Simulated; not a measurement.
# NiPt (P4/mmm): tuning threads

Aim: find the choice of threads that runs NiPt fastest, at PBE. This setting moves, with any that are tied to it; all else stays.

Program: an electronic-structure code. These are calculated values, not measurements. Logs are shortened: lines on timing, memory, paths and dates and some standing lists are left out, and cuts for length are marked.

### 1 Starting point

It takes space group P4/mmm (No. 123, tetragonal). Conventional cell: a = 2.710 Å, b = 2.710 Å, c = 3.578 Å, α = 90.00°, β = 90.00°, γ = 90.00°. Pt (site symmetry 4/mmm) is surrounded by 8 Ni at 2.62 Å and 4 Pt at 2.71 Å. Ni (site symmetry 4/mmm) has 8 Pt at 2.62 Å and 4 Ni at 2.71 Å as nearest neighbours.

The cell comes from a database or a generator and needn't be the stable form of this composition.

### 2 With threads 56

Input file input.yaml:

```yaml
crystal:
  lattice:
    - [2.7099397941, 0.0, 0.0]
    - [0.0, 2.7099397941, 0.0]
    - [0.0, 0.0, 3.57832]
  atoms:
    - { symbol: Pt, position: [0.0, 0.0, 0.0] }
    - { symbol: Ni, position: [0.5, 0.5, 0.5], spin: 1.0 }
kpoints:
  mp_grid: { grid: [10, 10, 8] }
scf:
  occupations: { method: fermi_dirac, width: 0.05 }
hamiltonian:
  xc: pbe
  pseudopotentials: { kind: all_electron, lapw: { basis_error: 0.002 } }
magnetization:
  spin_polarized: true
output:
  forces: true
  stress: true
  eigenvalues: true
```

Potentials or basis: all-electron LAPW, scalar-relativistic.

On the command line:

```sh
dft run input.yaml --threads 56 --pin off --max-ram 65536MiB --backend cpu --events-out ev --progress --plain --runs-dir out
```

Run time: 8.7 s. Hardware: 56 threads of Arm Neoverse N1, host not shared; peak memory 1.2 GiB.

The run converged. Its results:

* Free energy: -542340.3683 eV
* Pressure: 4.8 GPa
* Band gap on the k mesh: none (metal or under the smearing width)
* Net moment: 1.11 μB per cell
* Absolute moment: 1.20 μB per cell
* Site moments: Pt +0.37; Ni +0.77 μB

### 3 With threads 32

input.yaml is that of step 2.

Potentials or basis: all-electron LAPW, scalar-relativistic.

On the command line:

```sh
dft run input.yaml --threads 32 --pin off --max-ram 65536MiB --backend cpu --events-out ev --progress --plain --runs-dir out
```

It took 9.4 s on 32 threads of Arm Neoverse N1, host not shared; peak memory 1 GiB.

The run converged. Its results:

* Free energy: -542340.3683 eV
* Pressure: 4.8 GPa
* Band gap on the k mesh: none (metal or under the smearing width)
* Net moment: 1.11 μB per cell
* Absolute moment: 1.20 μB per cell
* Site moments: Pt +0.37; Ni +0.77 μB

### 4 With threads 16

input.yaml is that of step 3.

On the command line:

```sh
dft run input.yaml --threads 16 --pin off --max-ram 65536MiB --backend cpu --events-out ev --progress --plain --runs-dir out
```

Run time: 14 s. Hardware: 16 threads of Arm Neoverse N1, host not shared; peak memory 0.88 GiB.

Results (log left out):

* Free energy: -542340.3683 eV
* Pressure: 4.8 GPa
* Band gap on the k mesh: none (metal or under the smearing width)
* Net moment: 1.11 μB per cell
* Absolute moment: 1.20 μB per cell
* Site moments: Pt +0.37; Ni +0.77 μB

### 5 With threads 8

input.yaml is that of step 4.

On the command line:

```sh
dft run input.yaml --threads 8 --pin off --max-ram 65536MiB --backend cpu --events-out ev --progress --plain --runs-dir out
```

Run time: 23 s. Hardware: 8 threads of Arm Neoverse N1, host not shared; peak memory 0.81 GiB.

It converged, with:

```
Free energy            : -542340.3683 eV
Pressure               : 4.8 GPa
Band gap on the k mesh : none (metal or under the smearing width)
Net moment             : 1.11 μB per cell
Absolute moment        : 1.20 μB per cell
Site moments           : Pt +0.37; Ni +0.77 μB
```

### 6 With threads 4

input.yaml is that of step 5.

Potentials or basis: all-electron LAPW, scalar-relativistic.

On the command line:

```sh
dft run input.yaml --threads 4 --pin off --max-ram 65536MiB --backend cpu --events-out ev --progress --plain --runs-dir out
```

It took 42 s on 4 threads of Arm Neoverse N1, host not shared; peak memory 0.78 GiB.

The run converged. Its results:

```
Free energy            : -542340.3683 eV
Pressure               : 4.8 GPa
Band gap on the k mesh : none (metal or under the smearing width)
Net moment             : 1.11 μB per cell
Absolute moment        : 1.20 μB per cell
Site moments           : Pt +0.37; Ni +0.77 μB
```

### 7 With threads 2

input.yaml is that of step 6.

On the command line:

```sh
dft run input.yaml --threads 2 --pin off --max-ram 65536MiB --backend cpu --events-out ev --progress --plain --runs-dir out
```

Run time: 80 s. Hardware: 2 threads of Arm Neoverse N1, host not shared; peak memory 0.76 GiB.

The run converged. Its results:

```yaml
Free_energy: -542340.3683 eV
Pressure: 4.8 GPa
Band_gap_on_the_k_mesh: none (metal or under the smearing width)
Net_moment: 1.11 μB per cell
Absolute_moment: 1.20 μB per cell
Site_moments: Pt +0.37; Ni +0.77 μB
```

### 8 With threads 1

input.yaml is that of step 7.

Potentials or basis: all-electron LAPW, scalar-relativistic.

On the command line:

```sh
dft run input.yaml --threads 1 --pin off --max-ram 65536MiB --backend cpu --events-out ev --progress --plain --runs-dir out
```

The program printed:

```text
Warning: RAYON_NUM_THREADS=56 ignored (pool sized by the plan → 1); use --threads N
LAPW: plane waves up to 8.414 Å⁻¹, error target 2.0e-3 eV per atom; small_component_spin mean_spin; Ni in spheres of 1.277 Å, 18 of its electrons in bands, Dirac shells []; Pt in spheres of 1.344 Å, 42 of its electrons in bands, Dirac shells [] (how accurate: hamiltonian.pseudopotentials.lapw.basis_error, Limitations)
Engine: dft, aarch64-unknown-linux-gnu
Pseudopotentials: kind: all_electron
Pseudopotential: Pt, LAPW, valence charge 42, lapw/all_electron/scalar/gaussian/Pt, Koelling and Harmon's equation, gaussian nucleus
Pseudopotential: Ni, LAPW, valence charge 18, lapw/all_electron/scalar/gaussian/Ni, Koelling and Harmon's equation, gaussian nucleus
Functional definition: PBE
  parameter kappa = 0.804
  parameter beta = 0.06672455060314922
  exchange = pbe_x(kappa = kappa, mu = beta*pi^2/3)
  correlation = pbe_c(beta = beta)
Crystal: 2 atoms, lattice volume = 26.278 Å³
Basis set: ecut = 269.6992817231974 eV, 261 PW (Γ), exchange–correlation at level 2
Bands: 37, of which v1, the nominal top of the filled ones, is band 30 counted from 1 (29 counted from 0)
Symmetry: 16 space group operations
Space group: P4/mmm (ITA 123), of the structure as read, at distance tolerance 3.0e-5 Å
Magnetic group: BNS 123.339 (UNI 999), of the structure as read, at distance tolerance 3.0e-5 Å
[... 35 lines left out ...]
Per-site moments (μB) at R_I (Å): [(0.3742180892389726, 1.3444475029079166), (0.7671397858071227, 1.277189417909419)]
Free energy (F): -542340.368273 eV
Harris-Foulkes:  -542340.368273 eV  (|F-HF|=4.66e-10)
Internal energy: -542340.344806 eV  (E = F + TS)
E sigma→0 (E₀):  -542340.356540 eV
Entropy (-TS):   -0.023467 eV (-11.733 meV/atom)
Fermi energy:    24.077919 eV
--- Per-component energies (eV) ---
  E_band       = -3684.509485
  E_kinetic    = 610937.137478
  E_xc         = -11425.222440
  E_electrostatic = -1141852.259844  (all electrons and nuclei)
  E_smearing   = -0.023467  (= −TS)
  E_closure    = 0.000000  (closes the sum)
  E_atoms      = -542326.973735  (free atoms, spherical and without spin; not in F)
  Σ components = -542340.368273   (vs F -542340.368273, Δ=0.00e0)
  Basis errors (estimates in eV, not in F): energy 5.0e-4 per atom: plane waves 4.2e-4 (2.2e-4 summed), levels above the bands 4.5e-109, relativity 6.2e-8, radial functions 7.7e-5, core shells 2.7e-7; eigenvalues (radial functions only) 4.6e-6; not estimated: angular momenta, meshes, grids; target (lapw.basis_error) 2.0e-3; muffin-tin radii Ni 1.277 Å, Pt 1.344 Å
--- Forces (eV/Å), atoms counted from 1 ---
  atom   1  Pt    -0.00000000     0.00000000     0.00000000
  atom   2  Ni     0.00000000     0.00000000     0.00000000
  max |Σ_I F_I| component: 1.16e-30 eV/Å
--- Stress (GPa, compression-positive) ---
        4.843957       0.000000       0.000000
        0.000000       4.843957       0.000000
        0.000000       0.000000       4.816279
  P = ⅓ Tr σ = 4.8347 GPa (48.347 kbar)
--- Band table (eV; the first three rows and the last of 210) ---
  k-point 0 ↑: bands = ["-279.2238", "-279.1909", "-279.1909", "-279.1695", "-279.1651", "-79.5029", "-74.5065", "-42.9626", "-42.9490", "-42.9490", "-42.9225", "-42.9129", "-42.9129", "-42.9104", "-39.9494", "-39.8389", "-39.8389", "-28.6997", "-28.6189", "-28.6189", "14.3678", "17.9574", "18.0127", "20.9369", "20.9369", "21.8173", "22.3692", "22.9503", "23.8395", "23.9383", "23.9383", "27.0798", "34.8841", "35.7368", "35.7368", "42.0413", "43.1110"]
  k-point 1 ↑: bands = ["-279.2238", "-279.1909", "-279.1909", "-279.1695", "-279.1651", "-79.5029", "-74.5065", "-42.9626", "-42.9490", "-42.9490", "-42.9225", "-42.9129", "-42.9129", "-42.9104", "-39.9494", "-39.8389", "-39.8389", "-28.7019", "-28.6190", "-28.6190", "14.5771", "18.0116", "18.0958", "21.0081", "21.0081", "21.7324", "22.4133", "22.8707", "23.7481", "23.7481", "23.7880", "26.0974", "36.1131", "36.1756", "36.1756", "41.2445", "43.6176"]
  k-point 2 ↑: bands = ["-279.2238", "-279.1909", "-279.1909", "-279.1695", "-279.1651", "-79.5028", "-74.5065", "-42.9626", "-42.9490", "-42.9490", "-42.9225", "-42.9129", "-42.9129", "-42.9104", "-39.9494", "-39.8388", "-39.8388", "-28.7071", "-28.6190", "-28.6190", "15.1620", "18.1528", "18.3021", "21.2218", "21.2218", "21.5176", "22.5363", "22.6546", "23.2664", "23.2664", "23.6472", "24.2164", "37.3840", "37.3840", "38.5800", "40.4227", "43.3566"]
  k-point 104 ↓: bands = ["-279.1882", "-279.1539", "-279.1539", "-279.1412", "-279.1354", "-78.5412", "-74.2504", "-42.9017", "-42.9017", "-42.9015", "-42.8711", "-42.8649", "-42.8649", "-42.8621", "-38.9787", "-38.9667", "-38.9667", "-28.6363", "-28.6363", "-28.3719", "18.1233", "19.3407", "19.3407", "21.3754", "21.9337", "21.9337", "22.9146", "23.1746", "24.0611", "25.1374", "31.4170", "31.4775", "31.4775", "32.8324", "33.2551", "33.2551", "33.3025"]
```

It took 2.6 min on 1 thread of Arm Neoverse N1, host not shared; peak memory 0.76 GiB.

What came out:

- Free energy: -542340.3683 eV
- Pressure: 4.8 GPa
- Band gap on the k mesh: none (metal or under the smearing width)
- Net moment: 1.11 μB per cell
- Absolute moment: 1.20 μB per cell
- Site moments: Pt +0.37; Ni +0.77 μB

### 9 Summary

```tsv
threads	energy less the last converged row (meV/atom)	SCF cycles	wall time (s)	peak memory (GiB)
56	0.00	16	8.7	1.2
32	0.00	16	9.4	1
16	0.00	16	14	0.88
8	0.00	16	23	0.81
4	0.00	16	42	0.78
2	0.00	16	80	0.76
1	0.00	16	160	0.76
```

Fastest here: 56 (8.7 s), level within noise with 32; slowest of those that converged: 1 (160 s). These are single runs, one after another on one machine, so differences under about a fifth mean little.
